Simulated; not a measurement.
BiClO (P4/nmm)

The calculation used an electronic-structure code, DFT PBEsol, scalar-relativistic, plane waves, PAW.

Plane waves to 420 eV, a k mesh through Γ of 6×6×4 on the computed 6-atom cell and Gaussian smearing (0.02 eV); no spin polarisation.

The structure is relaxed at this level of theory with its symmetry kept. Whether it is the stable form of this composition wasn't checked.

```xyz
6
Lattice="3.8796 0.0000 0.0000 0.0000 3.8796 0.0000 0.0000 0.0000 7.3690" Properties=species:S:1:pos:R:3 pbc="T T T"
Bi    0.0000    1.9398    1.2618
Bi    1.9398    0.0000    6.1073
Cl    0.0000    1.9398    4.7878
Cl    1.9398    0.0000    2.5813
O     0.0000    0.0000    0.0000
O     1.9398    1.9398    0.0000
```

| Property | Result |
| --- | --- |
| Space group | P4/nmm (No. 129) |
| Volume per atom | 18.49 Å³ |
| Formation energy from the elements' standard states (uncorrected) | -1.342 eV/atom |
| Kohn–Sham band gap | 2.51 eV, indirect from (0.000, 0.411, -0.500) to Z |
| Löwdin character of the top 1 eV of the valence band | Cl 3p 58 %, O 2p 33 % |
| Löwdin character of the lowest 1 eV of the conduction band | Bi 6p 72 %, O 2s 10 %, unprojected 4 % |
| Electron masses at the edge by Cartesian direction of the standard setting (m_e; degenerate bands sorted by energy; no spin-orbit coupling) | x: 0.29; y: 0.29; z: 0.59 |
| Hole masses at the edge by Cartesian direction of the standard setting (m_e; degenerate bands sorted by energy; no spin-orbit coupling) | x: 0.58; y: 0.92; z: 8.2 |
| Electronic dielectric constant xx, yy, zz of the standard setting (independent particles) | 7.1, 7.1, 6.1 |
| Bader charges (e) | Bi (2 in the cell) 1.83, Cl (2 in the cell) -0.66, O (2 in the cell) -1.17 |

Spin-orbit coupling is left out, which matters for the bands of heavy elements.

Timing: 15 of the runs behind this (inputs of 2 to 6 atoms) took 0.98 s to 1.7 min of wall time each (median 24 s), on 1 to 4 threads of Arm Neoverse V2 or Intel Xeon Platinum 8488C (Sapphire Rapids), where recorded. Of these: PBEsol cell relaxation, 8.3 s on 4 threads; PBEsol fixed-volume relaxation (7 runs), 23 to 42 s each on one thread; PBEsol single point, 55 s on one thread. The times give a sense of scale, and aren't a controlled comparison. Some hosts were shared, so the times are rough. The program was a development build.
